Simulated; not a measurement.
# MgAu: do energies and stresses tell the same story?

Level of theory: DFT PBE, scalar-relativistic, plane waves, PAW.

Cutoff 420 eV; k points 14×14×14 on the computed 2-atom cell (Γ-centred); Gaussian smearing, width 0.10 eV; no spin polarisation.

Relaxed cell: Pm-3m, a = 3.306 Å, b = 3.306 Å, c = 3.306 Å, α = 90.00°, β = 90.00°, γ = 90.00°, 2 atoms in the primitive cell. Whether it is the stable form of this composition wasn't checked.

Energies at zero smearing and pressures from the stress tensor, at volumes with shape and atoms relaxed:
| V (Å³/atom) | E − E(first) (meV/atom) | P (GPa) |
| --- | --- | --- |
| 15.892 | 0.00 | 14.31 |
| 16.434 | -40.40 | 9.74 |
| 16.975 | -66.66 | 5.91 |
| 17.517 | -81.06 | 2.70 |
| 18.059 | -85.50 | 0.01 |
| 18.601 | -81.59 | -2.25 |
| 19.142 | -70.69 | -4.14 |
| 19.865 | -47.22 | -6.19 |

Q: Check P = −dE/dV between neighbouring volumes, and get the bulk modulus from the pressures alone.

A: With 1 eV/Å³ = 160.2 GPa:
| middle V (Å³/atom) | −ΔE/ΔV (GPa) | mean P (GPa) |
| --- | --- | --- |
| 16.163 | 11.947 | 12.023 |
| 16.704 | 7.766 | 7.822 |
| 17.246 | 4.259 | 4.302 |
| 17.788 | 1.314 | 1.351 |
| 18.330 | -1.157 | -1.123 |
| 18.871 | -3.225 | -3.197 |
| 19.504 | -5.205 | -5.169 |

The two differ by 0.08 GPa at most. The mean of two end pressures misses the average over a step by about ΔV² P″/12, up to 0.07 GPa here; with that taken off 0.01 GPa remains. Around V = 18.059 Å³/atom, the two neighbours give B = −V ΔP/ΔV = 18.059 × 4.95 / 1.084 = 82.5 GPa, against B0 = 82.0 GPa from the Birch–Murnaghan fit of the energies.

Spin–orbit coupling is left out, which can shift energies with elements as heavy as these.

Wall-clock times with 2 atoms in the input, where recorded: PBE single point (8 runs), 1.6 to 13 s each on one thread (processor not recorded); PBE cell relaxation, 5.7 s on 4 threads of Arm Neoverse V1. Launch command of the longest: `dft run input.yaml --threads 1 --pin off --max-ram 2560MiB --backend cpu --events-out ev --progress --plain --runs-dir out`. The times give a sense of scale, and aren't a controlled comparison. Some hosts were shared, so the times are rough. The program was a development build.
